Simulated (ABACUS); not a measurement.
# Cr (P-1) in ABACUS: further runs

Runs on Cr. Level: r2SCAN+U. Tasks: single point.

Everything below comes from runs of ABACUS 3.10.1. Logs are shortened: lines on timing, memory, paths and dates and some standing lists are left out, and cuts for length are marked.

## 1. The crystal as given

The typed cell holds 1 atom: a = 2.564 Å, b = 2.575 Å, c = 2.614 Å, α = 60.73°, β = 61.16°, γ = 60.86°.

This isn't the form of Cr at room conditions, which is bcc.

## 2. Single point, r2SCAN+U, collinear spin, ferromagnetic start

INPUT

```
INPUT_PARAMETERS
suffix              Cr
calculation         scf
basis_type          lcao
pseudo_dir          ./
orbital_dir         ./
symmetry            -1
dft_functional      MGGA_X_R2SCAN+MGGA_C_R2SCAN
ecutwfc             100
pseudo_rcut         7
nspin               2
nbands              13
ks_solver           genelpa
smearing_method     fd
smearing_sigma      0.00367493
scf_thr             1e-06
scf_nmax            120
mixing_type         broyden
mixing_beta         0.2
cal_force           1
cal_stress          1
mixing_tau          1
dft_plus_u          1
orbital_corr        2
hubbard_u           6
mixing_restart      0.0005
mixing_dmr          1
out_mul             1
out_chg             1
```

STRU

```
ATOMIC_SPECIES
Cr 51.9961 Cr_ONCV_PBE-1.2.upf

NUMERICAL_ORBITAL
Cr_confined-atom_7au_3s2p2d1f.orb

LATTICE_CONSTANT
1.8897261246

LATTICE_VECTORS
-0.0174283700 1.8156326700 1.8106573700
1.8310089900 -0.0170405700 1.8102695700
1.8558983200 1.8401342100 -0.0419299100

ATOMIC_POSITIONS
Cartesian

Cr
0.0
1
0.0000000000 0.0000000000 0.0000000000 1 1 1 mag 3
```

KPT

```
K_POINTS
0
Gamma
6 6 6 0 0 0
```

Potentials or basis: SG15 ONCV 1.2 PBE, DZP LCAO (the cutoffs set its grid).

Launch:

```
OMP_NUM_THREADS=1 mpirun -np 4 abacus > log
```

running log:

```text
ABACUS v3.10.1

               Atomic-orbital Based Ab-initio Computation at UStc

 ------------------------------------------------------------------------------------

 READING GENERAL INFORMATION
                           global_out_dir = OUT.Cr/
                           global_in_card = INPUT
                               pseudo_dir = ./
                              orbital_dir = ./
                                    DSIZE = 4
                                    GSIZE = 1

 READING UNITCELL INFORMATION
                                    ntype = 1
                  lattice constant (Bohr) = 1.88973
              lattice constant (Angstrom) = 1

 READING ATOM TYPE 1
                               atom label = Cr
                      L=0, number of zeta = 3
                      L=1, number of zeta = 2
                      L=2, number of zeta = 2
                      L=3, number of zeta = 1
             number of atom for this type = 1
               magnetization of element 1 = 3

                        TOTAL ATOM NUMBER = 1
CARTESIAN COORDINATES ( UNIT =       1.889726124600 Bohr ).
    atom                   x                   y                   z     mag                  vx                  vy                  vz
tauc_Cr1            0.0000000000        0.0000000000        0.0000000000  3.0000        0.0000000000        0.0000000000        0.0000000000

                          Volume (Bohr^3) = 84.0525
                             Volume (A^3) = 12.4553

 Lattice vectors: (Cartesian coordinate: in unit of a_0)
           -0.0174284            +1.81563            +1.81066
             +1.83101          -0.0170406            +1.81027
              +1.8559            +1.84013          -0.0419299
 Reciprocal vectors: (Cartesian coordinate: in unit of 2 pi/a_0)
             -0.26739           +0.275903           +0.273051
            +0.273617           -0.269738           +0.273113
            +0.266364           +0.268712           -0.266886
 The esolver type has been set to : ksdft_lcao

                PAO radial cut off (Bohr) = 7

 Read in pseudopotential file is Cr_ONCV_PBE-1.2.upf
                     pseudopotential type = NC
          exchange-correlation functional = PBE
                 nonlocal core correction = 0
                        valence electrons = 14
                                     lmax = 2
                           number of zeta = 0
                     number of projectors = 6
                           L of projector = 0
                           L of projector = 0
                           L of projector = 1
                           L of projector = 1
                           L of projector = 2
                           L of projector = 2
 XC functional updated to : MGGA_X_R2SCAN+MGGA_C_R2SCAN
          exchange-correlation functional = MGGA_X_R2SCAN+MGGA_C_R2SCAN
     initial pseudo atomic orbital number = 0
 The readin total magnetization is 3

[... 146 lines left out ...]

 LCAO ALGORITHM --------------- ION=   1  ELEC=   1--------------------------------
//=========================L(S)DA+U===========================//
atom_type=0  L=2  chi=0    U=6eV
Local occupation matrices
atoms  0
L  2
zeta  0
eigenvalues  0
  0.00000000  0.00000000  0.00000000  0.00000000  0.00000000  0.00000000
eigenvalues  1
  0.00000000  0.00000000  0.00000000  0.00000000  0.00000000  0.00000000
atomic mag: 0 0.00000000
//=======================================================//
          total magnetism (Bohr mag/cell) = 1.92065029
       absolute magnetism (Bohr mag/cell) = 1.92183615
                        nelec for spin up = 7.96032515
[... 704 lines left out ...]
 Density error is 0.000000591365
----------------------------------------------------------
     Energy           Rydberg                 eV
----------------------------------------------------------
 E_KohnSham     -167.2311529454      -2275.2965631663
 E_KS(sigma->0) -167.2310134338      -2275.2946650148
 E_Harris       -167.2311608041      -2275.2966700905
 E_band         -10.8993020310       -148.2926118441
 E_one_elec     -54.3107423467       -738.9355585253
 E_Hartree      35.3324139559        480.7221538943
 E_xc           -19.8732180272       -270.3890027656
 E_Ewald        -129.2200288546      -1758.1286881469
 E_entropy(-TS) -0.0002790230        -0.0037963031
 E_descf        0.0000000000         0.0000000000
 E_exx          0.0000000000         0.0000000000
 E_Fermi        1.3860857050         18.8586635043
----------------------------------------------------------

 charge density convergence is achieved
 final etot is -2275.29656316633 eV
 EFERMI = 18.85866350432 eV

 STATE ENERGY(eV) AND OCCUPATIONS    NSPIN == 2
SPIN UP :
 1/216 kpoint (Cartesian) = 0.00000 0.00000 0.00000 (356 pws)
       1     -54.564507       0.004630
       2     -25.267076       0.004630
       3     -25.260517       0.004630
       4     -25.252727       0.004630
       5       9.943829       0.004630
       6      15.174457       0.004630
       7      15.330318       0.004630
       8      15.508622       0.004630
       9      16.957216       0.004630
      10      17.048628       0.004630
      11      38.077955       0.000000
      12      43.499034       0.000000
      13      44.251504       0.000000
[... 61 lines left out ...]
 6/216 kpoint (Cartesian) = -0.22283 0.22992 0.22754 (352 pws)
       1     -54.523503       0.004630
       2     -25.473242       0.004630
       3     -25.289370       0.004630
       4     -25.285200       0.004630
       5      10.997556       0.004630
       6      14.998626       0.004630
       7      15.463174       0.004630
       8      15.770473       0.004630
       9      16.889332       0.004630
      10      16.945638       0.004630
      11      36.962293       0.000000
      12      39.774869       0.000000
      13      44.118295       0.000000

[... levels at 426 further k points ...]

-------------------------------------------------
 Total Magnetism (uB)
-------------------------------------------------
                        Cr1         4.6224154464
-------------------------------------------------

 correction force for each atom along direction 1 is -0.000000
 correction force for each atom along direction 2 is 0.000000
 correction force for each atom along direction 3 is 0.000000
------------------------------------------------------------------------------------------
 TOTAL-FORCE (eV/Angstrom)
------------------------------------------------------------------------------------------
                       Cr1         0.0000000000         0.0000000000         0.0000000000
------------------------------------------------------------------------------------------

----------------------------------------------------------------
 TOTAL-STRESS (KBAR)
----------------------------------------------------------------
       903.5627430619        -4.2907613502        26.9421282923
        -4.2907613502       909.2665764927        28.4238373152
        26.9421282923        28.4238373152       913.1433704134
----------------------------------------------------------------
 TOTAL-PRESSURE: 908.657563 KBAR

 --------------------------------------------
 !FINAL_ETOT_IS -2275.2965631663341810 eV
 --------------------------------------------
```

stdout:

```text
ABACUS v3.10.1

               Atomic-orbital Based Ab-initio Computation at UStc

 dft_functional readin is: MGGA_X_R2SCAN+MGGA_C_R2SCAN
 dft_functional in pseudopot file is: PBE
 Please make sure this is what you need
[... 56 lines left out ...]
 GE27     4.62e+00   4.62e+00  -2.27529656e+03  -1.92188506e-09   5.9137e-07   3.1629e-06   2.11
----------------------------------------------------------------
 TOTAL-STRESS (KBAR)
----------------------------------------------------------------
       903.5627430619        -4.2907613502        26.9421282923
        -4.2907613502       909.2665764927        28.4238373152
        26.9421282923        28.4238373152       913.1433704134
----------------------------------------------------------------
 TOTAL-PRESSURE: 908.657563 KBAR
```

mulliken.txt:

```text
 0
CALCULATE THE MULLIkEN ANALYSIS FOR EACH ATOM
 Total charge of spin 1:	9.311
 Total charge of spin 2:	4.689
 Total charge:	14
Decomposed Mulliken populations
[... 36 lines left out ...]
f3yx^2-y^3                             0              0.0043              0.0014              0.0057              0.0029
SUM OVER M                                            0.0314              0.0095              0.0409              0.0220
SUM OVER M+Zeta                                       0.0314              0.0095              0.0409              0.0220

SUM OVER M+Zeta+L                                     9.3112              4.6888             14.0000              4.6224

Total Charge on atom:                 Cr             14.0000
Total Magnetism on atom:              Cr              4.6224
```

Run time: 68 s. Hardware: 4 MPI ranks of Intel Xeon 6975P-C (Granite Rapids), shared host; peak memory 0.48 GiB.

Results:

| Item | Value |
| --- | --- |
| Free energy | -2275.2966 eV |
| Pressure | 90.9 GPa |
| Band gap on the k mesh | none (metal or under the smearing width) |
| Net moment | 4.62 μB per cell |
| Absolute moment | 4.62 μB per cell |
| Site moments | Cr +4.62 μB |

Levels at points of the mesh, in eV from the Fermi level:
Spin up:
| k point | band 7 | band 8 | band 9 | band 10 | band 11 | band 12 |
| --- | --- | --- | --- | --- | --- | --- |
| (0.00, 0.00, 0.00) | -3.53 | -3.35 | -1.90 | -1.81 | 19.22 | 24.64 |
| (0.50, 0.00, 0.00) | -3.53 | -0.62 | -0.42 | -0.34 | 7.68 | 18.57 |
| (0.00, 0.50, 0.00) | -3.47 | -0.58 | -0.46 | -0.34 | 7.68 | 18.53 |
| (0.50, 0.50, 0.00) | -0.66 | -0.16 | -0.07 | 2.53 | 11.06 | 14.00 |
| (0.00, 0.00, 0.50) | -3.54 | -0.64 | -0.59 | -0.54 | 7.32 | 18.89 |
| (0.50, 0.00, 0.50) | -0.65 | -0.19 | -0.06 | 2.46 | 10.99 | 13.63 |
| (0.00, 0.50, 0.50) | -0.65 | -0.17 | -0.12 | 2.25 | 10.79 | 13.83 |
| (0.50, 0.50, 0.50) | -3.63 | -0.56 | -0.40 | -0.12 | 7.94 | 18.33 |
Spin down:
| k point | band 3 | band 4 | band 5 | band 6 | band 7 | band 8 |
| --- | --- | --- | --- | --- | --- | --- |
| (0.00, 0.00, 0.00) | -38.67 | -38.66 | -7.00 | 7.08 | 7.32 | 7.57 |
| (0.50, 0.00, 0.00) | -38.78 | -38.77 | 0.31 | 1.25 | 6.65 | 7.03 |
| (0.00, 0.50, 0.00) | -38.78 | -38.77 | 0.30 | 1.25 | 6.56 | 7.12 |
| (0.50, 0.50, 0.00) | -38.99 | -38.97 | -0.39 | 2.99 | 5.16 | 10.90 |
| (0.00, 0.00, 0.50) | -38.76 | -38.76 | 0.29 | 0.86 | 6.79 | 7.11 |
| (0.50, 0.00, 0.50) | -39.00 | -38.96 | -0.40 | 3.01 | 5.08 | 10.91 |
| (0.00, 0.50, 0.50) | -38.98 | -38.95 | -0.42 | 3.07 | 4.85 | 10.92 |
| (0.50, 0.50, 0.50) | -38.80 | -38.78 | 0.31 | 1.53 | 6.64 | 6.87 |

Eigenvalues of the final occupation matrices:
```
     site  spin  trace               eigenvalues
atom 1 Cr     1   4.36  0.86 0.86 0.87 0.89 0.89
atom 1 Cr     2   0.09  0.01 0.01 0.01 0.03 0.03
```

Caveat: the k mesh is coarse (spacing up to 0.49 Å⁻¹), so the values aren't converged; the atomic orbitals were generated for these runs and aren't a published set; the pressure on the cell as given is tens of GPa; the potentials were made for another functional, which shifts forces and pressure; the basis of atomic orbitals isn't converged, which shifts pressures, moduli and gaps; the U is typed as a test and isn't derived for this compound.

## 3. Single point, r2SCAN+U, collinear spin, ferromagnetic start

INPUT: that of step 2 with these lines changed.

```diff
@@ -24,3 +24,3 @@
 orbital_corr        2
-hubbard_u           6
+hubbard_u           8
 mixing_restart      0.0005
@@ -29 +29,3 @@
 out_chg             1
+out_pot             2
+out_elf             1
```

STRU is that of step 2.

KPT is that of step 2.

Potentials or basis: SG15 ONCV 1.2 PBE, DZP LCAO (the cutoffs set its grid).

Launch:

```
OMP_NUM_THREADS=1 mpirun -np 4 abacus > log
```

Wall time 53 s (4 MPI ranks of Intel Xeon 6975P-C (Granite Rapids), shared host); peak memory 0.48 GiB.

It converged, with:

```
Free energy            : -2274.6920 eV
Pressure               : 91.1 GPa
Band gap on the k mesh : none (metal or under the smearing width)
Net moment             : 4.64 μB per cell
Absolute moment        : 4.64 μB per cell
Site moments           : Cr +4.64 μB
```

Stress tensor (GPa, compression positive):
```
90.52 -0.46  2.22
-0.46 91.24  2.29
 2.22  2.29 91.50
```

Levels at points of the mesh, in eV from the Fermi level:
Spin up:
| k point | band 7 | band 8 | band 9 | band 10 | band 11 | band 12 |
| --- | --- | --- | --- | --- | --- | --- |
| (0.00, 0.00, 0.00) | -4.38 | -4.19 | -2.75 | -2.66 | 19.13 | 24.50 |
| (0.50, 0.00, 0.00) | -4.36 | -1.46 | -1.27 | -0.41 | 7.40 | 18.44 |
| (0.00, 0.50, 0.00) | -4.30 | -1.42 | -1.30 | -0.41 | 7.40 | 18.41 |
| (0.50, 0.50, 0.00) | -1.50 | -1.00 | -0.94 | 2.48 | 10.81 | 13.91 |
| (0.00, 0.00, 0.50) | -4.37 | -1.43 | -1.38 | -0.71 | 7.03 | 18.76 |
| (0.50, 0.00, 0.50) | -1.49 | -1.02 | -0.93 | 2.41 | 10.74 | 13.54 |
| (0.00, 0.50, 0.50) | -1.49 | -1.00 | -0.96 | 2.20 | 10.54 | 13.73 |
| (0.50, 0.50, 0.50) | -4.46 | -1.40 | -1.25 | -0.19 | 7.66 | 18.20 |
Spin down:
| k point | band 2 | band 3 | band 4 | band 5 | band 6 | band 7 | band 8 | band 9 |
| --- | --- | --- | --- | --- | --- | --- | --- | --- |
| (0.00, 0.00, 0.00) | -38.53 | -38.53 | -38.52 | -7.21 | 8.02 | 8.27 | 8.53 | 10.56 |
| (0.50, 0.00, 0.00) | -39.45 | -38.65 | -38.62 | 0.52 | 1.04 | 7.56 | 7.94 | 11.97 |
| (0.00, 0.50, 0.00) | -39.45 | -38.64 | -38.63 | 0.51 | 1.05 | 7.46 | 8.04 | 12.01 |
| (0.50, 0.50, 0.00) | -39.37 | -38.85 | -38.84 | -0.09 | 3.63 | 4.95 | 11.97 | 12.47 |
| (0.00, 0.00, 0.50) | -39.42 | -38.62 | -38.61 | 0.50 | 0.65 | 7.71 | 8.04 | 12.01 |
| (0.50, 0.00, 0.50) | -39.37 | -38.85 | -38.82 | -0.11 | 3.65 | 4.88 | 11.99 | 12.46 |
| (0.00, 0.50, 0.50) | -39.37 | -38.84 | -38.81 | -0.13 | 3.72 | 4.64 | 12.00 | 12.48 |
| (0.50, 0.50, 0.50) | -39.47 | -38.66 | -38.64 | 0.52 | 1.33 | 7.54 | 7.77 | 12.04 |

Eigenvalues of the final occupation matrices:
| site | spin | trace | eigenvalues |
| --- | --- | --- | --- |
| atom 1 Cr | 1 | 4.42 | 0.88 0.88 0.88 0.89 0.90 |
| atom 1 Cr | 2 | 0.07 | 0.01 0.01 0.01 0.03 0.03 |

Caveat: the k mesh is coarse (spacing up to 0.49 Å⁻¹), so the values aren't converged; the atomic orbitals were generated for these runs and aren't a published set; the pressure on the cell as given is tens of GPa; the potentials were made for another functional, which shifts forces and pressure; the basis of atomic orbitals isn't converged, which shifts pressures, moduli and gaps; the U is typed as a test and isn't derived for this compound.
